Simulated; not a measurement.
TiCo: do energies and stresses tell the same story?

Level of theory: DFT PBE, scalar-relativistic, plane waves, PAW.

Settings: cutoff 420 eV, Γ-centred mesh 14×14×14 on the computed 2-atom cell, Gaussian smearing of 0.10 eV; collinear spin from starting moments 0 1.09 μB.

Relaxed cell: Pm-3m, a = 2.986 Å, b = 2.986 Å, c = 2.986 Å, α = 90.00°, β = 90.00°, γ = 90.00°, 2 atoms in the primitive cell. Whether it is the stable form of this composition wasn't checked.

Energies at zero smearing and pressures from the stress tensor, at volumes with shape and atoms relaxed:
```json
{"V (Å³/atom)": "11.710", "E − E(first) (meV/atom)": "0.00", "P (GPa)": "26.81"}
{"V (Å³/atom)": "12.109", "E − E(first) (meV/atom)": "-55.97", "P (GPa)": "18.40"}
{"V (Å³/atom)": "12.508", "E − E(first) (meV/atom)": "-92.76", "P (GPa)": "11.34"}
{"V (Å³/atom)": "12.907", "E − E(first) (meV/atom)": "-113.38", "P (GPa)": "5.28"}
{"V (Å³/atom)": "13.306", "E − E(first) (meV/atom)": "-119.93", "P (GPa)": "-0.01"}
{"V (Å³/atom)": "13.706", "E − E(first) (meV/atom)": "-114.18", "P (GPa)": "-4.58"}
{"V (Å³/atom)": "14.105", "E − E(first) (meV/atom)": "-97.87", "P (GPa)": "-8.50"}
{"V (Å³/atom)": "14.637", "E − E(first) (meV/atom)": "-62.33", "P (GPa)": "-12.85"}
```

Q: Check P = −dE/dV between neighbouring volumes, and get the bulk modulus from the pressures alone.

A: With 1 eV/Å³ = 160.2 GPa:
```
middle V (Å³/atom)  −ΔE/ΔV (GPa) mean P (GPa)
            11.909        22.466        22.603
            12.308        14.763        14.872
            12.708         8.278         8.313
            13.107         2.628         2.638
            13.506        -2.309        -2.292
            13.905        -6.543        -6.539
            14.371       -10.699       -10.675
```

The two differ by 0.14 GPa at most. The mean of two end pressures misses the average over a step by about ΔV² P″/12, up to 0.11 GPa here; with that taken off 0.08 GPa remains. The stress is the derivative of the free energy, not of the energy at zero smearing, and with free energies 0.02 GPa remains. The largest site moment goes from 0.58 to 1.15 μB along the series, which bends P(V). Around V = 13.306 Å³/atom, the two neighbours give B = −V ΔP/ΔV = 13.306 × 9.86 / 0.798 = 164.3 GPa, against B0 = 162.5 GPa from the Birch–Murnaghan fit of the energies.

Only this magnetic start was tried.

Timing: 9 of the runs behind this (inputs of 2 atoms) took 18 to 48 s of wall time each (median 22 s), on one thread of Arm Neoverse N1. Of these: PBE single point (7 runs), 18 to 23 s each; PBE cell relaxation, 45 s. Launch command: `dft run input.yaml --threads 1 --pin off --max-ram 2560MiB --backend cpu --events-out ev --progress --plain --runs-dir out`. This isn't a like-for-like benchmark. The hosts were shared, so the times are rough. The program was a development build.
